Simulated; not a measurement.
A relaxed cell of SrZrO₃ is given with its symmetry left out. It was relaxed at this level from a Materials Project cell.

All numbers below come from DFT PBE, scalar-relativistic, plane waves, PAW. Cutoff 420 eV, Γ-centred mesh, Gaussian smearing, no spin polarisation.

```yaml
crystal:
  lattice:
    - [-2.93228, 4.11563, 2.93487]
    - [2.93228, -4.11563, 2.93487]
    - [2.93228, 4.11563, -2.93487]
  atoms:
    - { symbol: Sr, position: [0.23873, 0.48873, 0.75000] }
    - { symbol: Sr, position: [0.76127, 0.51127, 0.25000] }
    - { symbol: Zr, position: [0.50000, 0.00000, 0.50000] }
    - { symbol: Zr, position: [0.00000, 0.00000, 0.00000] }
    - { symbol: O, position: [0.66738, 0.91738, 0.75000] }
    - { symbol: O, position: [0.33262, 0.08262, 0.25000] }
    - { symbol: O, position: [0.20466, 0.50000, 0.20466] }
    - { symbol: O, position: [0.79534, 0.00000, 0.29534] }
    - { symbol: O, position: [0.20466, 0.00000, 0.70466] }
    - { symbol: O, position: [0.79534, 0.50000, 0.79534] }
```

The zero of energy is the elements' standard structures at the same level (O₂ as a molecule); no fitted shifts are applied.

Q: Find its symmetry and describe it.

A: Imma (No. 74). Conventional cell: a = 5.865 Å, b = 8.231 Å, c = 5.870 Å. Sr is surrounded by 5 O at 2.52–2.64 Å, 2 O at 2.98 Å, 5 O at 3.23–3.35 Å and 8 Zr at 3.53–3.64 Å; Zr is surrounded by 6 O at 2.11 Å and 8 Sr at 3.53–3.64 Å; O on a site of symmetry mm2 has 2 Zr at 2.11 Å and 1 Sr at 2.52 Å; O on a site of symmetry 2 has 2 Zr at 2.11 Å and 2 Sr at 2.64 Å.

Q: How far does it lie from the elements in energy?

A: −3.284 eV/atom. It lies below the elements, which doesn't yet make it stable against other compounds or structures.

Q: Is it a metal?

A: No, the gap on the 6×6×6 mesh is 3.58 eV.

The last run used a 6×6×6 mesh for its 10-atom cell and Gaussian smearing of 0.02 eV. Kohn–Sham gaps at this level usually fall short of measured ones. A later test with randomly moved atoms came back to the same energy, though modes that don't fit the test's cell weren't probed.

Wall-clock times with 10 atoms in the input, where recorded: PBE single point, 4.5 s; PBE cell relaxation, 83 s. They ran on one thread of Intel Xeon 6975P-C (Granite Rapids). Launch command: `dft run input.yaml --threads 1 --pin off --max-ram 2560MiB --backend cpu --events-out ev --progress --plain --runs-dir out`. This isn't a like-for-like benchmark. The hosts were shared with other jobs. The program was a development build.
